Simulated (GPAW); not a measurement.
Runs of GPAW 26.7.0 on FeCu. The structure is orthorhombic, space group Cmmm (No. 65). Conventional cell: a = 2.877 Å, b = 3.976 Å, c = 4.138 Å, α = 90.00°, β = 90.00°, γ = 90.00°. Cu (site symmetry mmm) has 4 Cu at 2.45 Å and 4 Fe at 2.52 Å as nearest neighbours. Fe (site symmetry mmm) has 4 Fe at 2.45 Å and 4 Cu at 2.52 Å as nearest neighbours. The cell comes from a database or a generator and needn't be the stable form of this composition.

```csv
task,level,potentials or basis,spin,k mesh,band path,band points,gap on the mesh (eV),pressure (GPa),moment (μB)
single point,LDA,"the program's PAW data sets (release 1.2.1) made for this functional, pw",off,9 × 9 × 5,-,-,none,-23.1,-
single point,LDA,"the program's PAW data sets (release 1.2.1) made for this functional, pw","collinear, antiferromagnetic start",9 × 9 × 5,-,-,none,-14.7,2.40
single point,LDA,"the program's PAW data sets (release 1.2.1) made for this functional, pw","collinear, ferrimagnetic start",9 × 9 × 5,-,-,none,-14.7,2.40
single point,LDA,"the program's PAW data sets (release 1.2.1) made for this functional, pw","collinear, ferromagnetic start",9 × 9 × 5,-,-,none,-14.7,2.40
band structure,r2SCAN,"GPAW PAW data sets (gpaw-data 1.2.1), pw","collinear, ferromagnetic start",8 × 8 × 5,"GXSRAZGYX1A1TY,ZT",100,-,1.2,(a)
```

Alike in all rows: cell as given; cutoff (eV) 600; smearing fermi-dirac 0.05 eV.

Fill in the values left out.

(a) 2.83.

Caveats: with these Cu and Au data sets, volumes or pressures lay over 1.5 % or 2 GPa off other programs in two to four cells of ten; the PAW data sets were made with another functional, which shifts forces and pressure a little (some runs).

A gap of «none» marks a metal or a gap under the smearing width.

Wall times with 2 atoms in the input: LDA single point (4 runs), 31 to 61 s each; r2SCAN band structure, 3.8 min. They ran on one thread of Arm Neoverse V2. The times give a sense of scale, and aren't a controlled comparison. The hosts were shared, so the times are rough.
